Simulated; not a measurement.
**Compressing NbRh**

These are results of DFT PBEsol, scalar-relativistic, plane waves, PAW, not measurements. (420 eV cutoff, 10×16×10 k-mesh, Gaussian smearing of 0.10 eV, no spin polarisation)

The relaxed crystal:

```
Nb Rh
1.0
     4.51700    0.00000    0.00000
     0.00000    2.80298    0.00000
     0.00000    0.00000    4.86426
Nb Rh
2 2
Direct
  0.25000 0.00000 0.19509
  0.75000 0.00000 0.80491
  0.25000 0.50000 0.68668
  0.75000 0.50000 0.31332
```

Cell and atoms are relaxed at each pressure within the symmetry of the start, at zero temperature, so transitions that lower the symmetry aren't seen. The k-mesh given is that at zero pressure and may differ at others. a, b and c are the lengths of the cell vectors above.

| P (GPa) | V (Å³/atom) | V/V0 | a (Å) | b (Å) | c (Å) |
| --- | --- | --- | --- | --- | --- |
| -2 | 15.53 | 1.009 | 4.530 | 2.811 | 4.879 |
| 0 | 15.40 | 1.000 | 4.517 | 2.803 | 4.864 |
| 2 | 15.27 | 0.992 | 4.504 | 2.796 | 4.851 |
| 5 | 15.09 | 0.980 | 4.487 | 2.785 | 4.832 |
| 10 | 14.81 | 0.962 | 4.460 | 2.768 | 4.801 |
| 20 | 14.33 | 0.931 | 4.411 | 2.737 | 4.748 |
| 40 | 13.56 | 0.880 | 4.330 | 2.687 | 4.662 |

**Question.** What bulk modulus and pressure derivative fit these points?

**Answer.** A third-order Birch–Murnaghan fit gives B0 = 239 GPa and B0' = 4.3.

Timing: 7 of the runs behind this (inputs of 4 atoms) needed 65 s to 1.8 min of wall time each (median 80 s), on one thread of Intel Xeon 6975P-C (Granite Rapids) or virtual AMD Turin (Zen 5). For example: PBEsol cell relaxation, 1.8 min. The hosts were shared, and the program was a development build.
